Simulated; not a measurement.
ZrGa3:

```
CELL_PARAMETERS angstrom
-1.98550 1.98550 4.36450
1.98550 -1.98550 4.36450
1.98550 1.98550 -4.36450
ATOMIC_POSITIONS crystal
Zr 0.00000 0.00000 0.00000
Ga 0.25000 0.75000 0.50000
Ga 0.75000 0.25000 0.50000
Ga 0.50000 0.50000 0.00000
```

- Program: an electronic-structure code
- Task: relaxation of cell and atoms
- Functional: revPBE
- Potentials or basis: built-in PAW
- Cutoff: 420 eV (not typed: the program's choice for these potentials)
- k mesh: 9 × 9 × 9
- Occupations: fermi-dirac, width 0.05 eV
- Spin: no spin polarisation

At the start: volume 17.21 Å³/atom.

Question: How do energy, volume and symmetry change on relaxing?

Answer: It ends after 6 steps and the volume is 17.93 Å³/atom (+4.2 %); space group I4/mmm (No. 139, to 0.05 Å).

Step by step:
```csv
step,energy change (eV),largest force (eV/Å),volume (Å³)
1,0.0000,0.0000,68.82
2,-0.1095,0.0000,72.28
3,-0.1149,0.0000,72.11
4,-0.1165,0.0000,71.77
5,-0.1165,0.0000,71.74
6,-0.1175,0.0000,71.74
```

Final structure:
```yaml
crystal:
  lattice:
    - [-1.97116, 1.97116, 4.61582]
    - [1.97116, -1.97116, 4.61582]
    - [1.97116, 1.97116, -4.61582]
  atoms:
    - { symbol: Zr, position: [0.00000, 0.00000, 0.00000] }
    - { symbol: Ga, position: [0.25000, 0.75000, 0.50000] }
    - { symbol: Ga, position: [0.75000, 0.25000, 0.50000] }
    - { symbol: Ga, position: [0.50000, 0.50000, 0.00000] }
```

Caveat: the plane-wave basis is chosen anew once the cell has moved, so the energies of steps on either side of that aren't comparable; the PAW data sets come from PBE, with cores solved anew for the run's functional, which leaves a small shift of forces and pressure.

The revPBE cell relaxation behind this (4 atoms in its input) took 30 s of wall time on 2 threads of Arm Neoverse V2, with a peak memory of 0.48 GiB. The command was `dft run input.yaml --threads 2 --pin off --max-ram 5632MiB --backend cpu --events-out ev --progress --plain --runs-dir out`. The host was shared, and the program was a development build.
